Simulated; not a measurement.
Crystal: MgGeP2.

```
CELL_PARAMETERS angstrom
-2.87964 2.87964 5.31203
2.87964 -2.87964 5.31203
2.87964 2.87964 -5.31203
ATOMIC_POSITIONS crystal
Ge 0.75000 0.25000 0.50000
Ge 0.00000 0.00000 0.00000
P 0.65544 0.12500 0.03044
P 0.09456 0.62500 0.96956
P 0.37500 0.34456 0.46956
P 0.87500 0.90544 0.53044
Mg 0.25000 0.75000 0.50000
Mg 0.50000 0.50000 0.00000
```

The cell comes from a database or a generator and needn't be the stable form of this composition.

Base run:

```yaml
Program: an electronic-structure code
Functional: LDA
Potentials_or_basis: built-in PAW
Cutoff: "420 eV (not typed: the program's choice for these potentials)"
k_mesh: 5 × 5 × 5
Occupations: fermi-dirac, width 0.05 eV
Spin: no spin polarisation
```

Its results: band gap on the k mesh 1.33 eV, direct; pressure -1.9 GPa; largest force 0.020 eV/Å.

**Question.** After a change of settings the same cell gave: band gap on the k mesh 1.35 eV, direct; pressure -0.2 GPa; largest force 0.027 eV/Å. Which change was it?
A. functional from LDA to PBE
B. functional from LDA to PBEsol
C. functional from LDA to RPBE
D. functional from LDA to revPBE

**Answer.** B.

PBEsol binds less tightly than LDA, so the same cell stands under more pressure.

Caveats: the PAW data sets come from PBE, with cores solved anew for the run's functional, which leaves a small shift of forces and pressure.

Run times: 6 timed runs behind this (inputs of 8 atoms) needed 6.5 to 12 s of wall time each (median 6.8 s), on 4 threads of Intel Xeon Platinum 8559C (Emerald Rapids). Of these: RPBE band structure, 6.5 s; PBE band structure, 6.6 s; PBEsol band structure, 6.8 s; revPBE band structure, 12 s; LDA band structure, 12 s. Each time covers all that its run computed. The hosts were shared, so the times are rough. The program was a development build.
